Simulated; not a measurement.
**InRh: enthalpy against pressure**

InRh, Pm-3m, a = 3.237 Å. The structure is a COD entry; whether it is the stable form wasn't checked. The program: PBE, PAW, 420 eV, Γ-centred 14×14×14 mesh on 2 atoms, Gaussian smearing 0.10 eV; no spin polarisation. Cell and atoms are relaxed at each pressure, and no other structure is tried, so the rows at high pressure may lie past a change of phase. y is the enthalpy over the state at zero pressure; there V0 = 16.959 Å³/atom. The pressures are the targets, met within 0.05 GPa.

```
P (GPa) y (eV/atom)
   -3.0      -0.3208
    0.0       0.0000
    3.0       0.3145
    8.0       0.8264
   15.0       1.5211
   30.0            ?
   60.0       5.5819
```

Question: Fit y = c1 P + c2 P² + c3 P³ to the other rows, say what c1 and c2 mean, and predict the missing value.

Answer: Least squares on the rows shown. y = 0.10581 P − 0.00032149 P² + 1.8084×10⁻⁶ P³. Since dH/dP = V, c1 is V0: 0.10581 eV/GPa × 160.2 = 16.951 Å³ against 16.959; c2 = −V0/(2B0) gives B0 = 165 GPa, where a Birch–Murnaghan fit to the volumes of the same runs (not shown) gives 151 GPa: a cubic over this range folds the higher terms into c2. Above P = −c2/(3 c3) = 59 GPa the cubic's slope, the volume, would rise with pressure, so the form fails there. At P = 30.0 the fit asked for gives 2.9338 eV/atom. The run gave 2.9416 eV/atom, so the fit is 0.0078 eV/atom too low, 0.13 % of the span of the series, against an rms of 0.0003 eV/atom on the fitted rows. With a term in P⁴ added, a fit to the same known rows predicts 2.9446 eV/atom, so most of the miss is curvature that the known rows already hold.

Cost: 7 of the runs behind this (inputs of 2 atoms) needed 15 to 29 s of wall time each (median 16 s), on one thread of Arm Neoverse V2 (where recorded). For example: PBE cell relaxation, 29 s. Launch command of the longest: `dft run input.yaml --threads 1 --pin off --max-ram 2560MiB --backend cpu --events-out ev --progress --plain --runs-dir out`. Some hosts were shared, so the times are rough. The program was a development build.
